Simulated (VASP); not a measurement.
This VASP 6.6.1 run on Sc2Al needs a look.

File INCAR:

```
PREC     = Accurate       # precision mode
ENCUT    = 500            # plane-wave cutoff, eV
EDIFF    = 1E-7           # SCF threshold, eV
ISMEAR   = 0              # smearing method
SIGMA    = 0.05           # smearing width, eV
LREAL    = F              # projectors in reciprocal space
LASPH    = T              # aspherical terms in the spheres
NELM     = 52             # most SCF steps
ALGO     = Normal         # electronic algorithm
ISIF     = 2              # what is computed and relaxed
LWAVE    = F              # write WAVECAR
LCHARG   = F              # write CHGCAR
METAGGA  = R2SCAN         # meta-GGA
LMIXTAU  = T            
IBRION   = 3              # ionic algorithm
NSW      = 30             # ionic steps
EDIFFG   = -0.01          # ionic threshold
POTIM    = 5.0            # step
```

File KPOINTS:

```
regular mesh
0
Gamma
  6 6 5
```

Contents of POSCAR:

```
Sc2Al
4.8926
    1.000002330152      0.000000000000      0.000000000000
   -0.500001165066      0.866027421759      0.000000000000
    0.000000000000      0.000000000000      1.259334621674
Sc Al
4 2
Direct
    0.6683580000      0.3356600000      0.2512350000
    0.3300140000      0.6636340000      0.7500260000
    0.0008500000     -0.0001700000      0.5028360000
    0.0031640000      0.0037590000      0.0006680000
    0.6710540000      0.3332540000      0.7501160000
    0.3388720000      0.6677030000      0.2504960000
```

Potentials or basis: VASP PAW PBE potentials, release 54 (Sc_sv, Al).

Launch:

```console
$ cat potpaw_PBE.54/Sc_sv/POTCAR potpaw_PBE.54/Al/POTCAR > POTCAR
$ mpirun -np 1 vasp_std > vasp.out
```

OUTCAR:

```text
PREC = Accurate
   ENCUT = 500
   EDIFF = 1E-7
   ISMEAR = 0
   LREAL = F
   LASPH = T
   NELM = 52
   ISIF = 2
   METAGGA = R2SCAN
   IBRION = 3
   NSW = 30
   EDIFFG = -0.01
   POTIM = 5.0

 ion  position               nearest neighbor table
   1  0.668  0.336  0.251-   6 2.80   6 2.83   6 2.84   5 3.07   5 3.09   3 3.21   4 3.21   4 3.22
                             4 3.22   3 3.23   3 3.23
   2  0.330  0.664  0.750-   5 2.79   5 2.84   5 2.85   6 3.08   6 3.08   4 3.19   3 3.20   3 3.20
                             4 3.22   3 3.22   4 3.24
   3  0.001  1.000  0.503-   4 3.07   4 3.09   5 3.20   2 3.20   2 3.20   6 3.21   5 3.21   1 3.21
                             5 3.22   2 3.22   1 3.23   1 3.23   6 3.23   6 3.24
   4  0.003  0.004  0.001-   3 3.07   3 3.09   2 3.19   5 3.20   6 3.21   6 3.21   1 3.21   1 3.22
                             2 3.22   5 3.22   1 3.22   5 3.23   6 3.24   2 3.24
   5  0.671  0.333  0.750-   2 2.79   2 2.84   2 2.85   1 3.07   1 3.09   3 3.20   4 3.20   3 3.21
                             3 3.22   4 3.22   4 3.23
[... 161 lines left out ...]
   EFERMI =   0.00;   METHOD = LEGACY
   ISMEAR =     0;   SIGMA  =   0.05  broadening in eV -4-tet -1-fermi 0-gaus
   EFERMI_NEDOS =   21; number of points for ismear=-14 and -15
   IALGO  =     38    algorithm
   IMIX   =      4    mixing-type and parameters
     AMIX     =   0.40;   BMIX     =  1.00
     AMIX_MAG =   1.60;   BMIX_MAG =  1.00
  volume/ion in A,a.u.               =      21.29       143.66
  Fermi-wavevector in a.u.,A,eV,Ry     =   1.197569  2.263077 19.513086  1.434171
  Thomas-Fermi vector in A             =   2.333480
   LORBIT       =      0    0 simple, 1 ext, 2 COOP (PROOUT), +10 PAW based schemes
   METAGGA = R2SCAN    functional components
   LHFCALC =     F    Hartree Fock is set to
   AEXX    =    0.0000 exact exchange contribution
   IVDW    =     0    specifies the selected vdW correction
   LEPSILON=     F    determine dielectric tensor
   LRPA    =     F    only Hartree local field effects (RPA)
 non-spin polarized calculation
 Gauss-broadening in eV      SIGMA  =   0.05
  energy-cutoff  :      500.00
  volume of cell :      127.73
 maximum number of plane-waves:      3267
   NGX = 17   NGY = 17   NGZ = 23

 number of electron      50.0000000 magnetization

 Free energy of the ion-electron system (eV)
  ---------------------------------------------------
  ext. energy  EPLUGINS =         0.00000000
  ---------------------------------------------------
  free energy    TOTEN  =         8.97859436 eV

  energy without entropy =        8.98201613  energy(sigma->0) =        8.98030525
```

On the terminal:

```text
POSCAR found type information on POSCAR ScAl
 POSCAR found :  2 types and       6 ions
 scaLAPACK will be used
 -----------------------------------------------------------------------------
|                                                                             |
|                                                                             |
|     You enforced a specific xc type in the INCAR file but a different       |
|     I HOPE YOU KNOW WHAT YOU ARE DOING!                                     |
|                                                                             |
 -----------------------------------------------------------------------------

 LDA part: xc-table for (None), standard interpolation
 POSCAR, INCAR and KPOINTS ok, starting setup
 FFT: planning ... GRIDC
 FFT: planning ... GRID_SOFT
 FFT: planning ... GRID
 WAVECAR not read
 entering main loop
```

Task: How did it end, and where is the flaw?

Result: The calculation hadn't finished when its time ran out. The input holds a flaw that was put in on purpose: ionic step far too long (POTIM = 5; IBRION = 3).

The VASP run behind this (6 atoms in its input, 2 SCF iterations) was stopped at its time limit after 6 min of wall time on one MPI rank of AMD EPYC 7R43 (Zen 3). The host was shared with other jobs.
